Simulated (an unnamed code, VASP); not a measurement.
## Two plane-wave programs on CaF2

```xyz
3
Lattice="3.6746 0.0000 0.0000 0.0000 3.7496 0.0000 0.0000 0.0000 3.0229" Properties=species:S:1:pos:R:3 pbc="T T T"
Ca    0.0000    0.0000    1.5114
F     1.8373    0.0000    0.0000
F     0.0000    1.8748    0.0000
```

Change from the starting cell: strain = -0.02.

Alike in both runs: task single point; functional PBE; k mesh 7 × 7 × 9; occupations fermi-dirac, width 0.05 eV; no spin polarisation.

|  | VASP | unnamed code |
| --- | --- | --- |
| version | VASP 6.6.1 | unnamed code |
| potentials or method | VASP PAW PBE potentials, release 64 (Ca_sv, F) | unnamed-code PAW |
| plane-wave cutoff (eV) | 520 | 420 |
| valence electrons in the cell | 24 | 24 |

```csv
,VASP,unnamed code,unnamed code less VASP
gap on the k mesh at the Fermi level (eV),5.18,5.19,+0.014
least direct gap on the mesh (eV),5.70,5.72,+0.013
pressure (GPa),1.6,1.4,-0.21
largest component of the traceless stress (GPa),1.75,1.80,+0.048
```

The functional is the same, so the differences come from potentials, cutoffs and numerics.

Caveats: an odd mesh through Γ misses points on the zone boundary, where band edges often lie (VASP); odd divisions of the mesh miss points on the zone boundary, where band edges often lie, so the gap on the mesh can be too wide (unnamed code); the pressure holds a Pulay correction of +0.6 GPa for the finite cutoff (unnamed code).

Cost of the runs:

- unnamed code: 2.3 s of wall time on 2 threads of an Arm Neoverse V1, started by `dft run input.yaml --threads 2 --pin off --max-ram 5632MiB --backend cpu --events-out ev --progress --plain --runs-dir out`.

Each time is that of a single run on a host shared with other jobs, which can slow it. A run may also have computed things that aren't shown. The unnamed code was a development build.
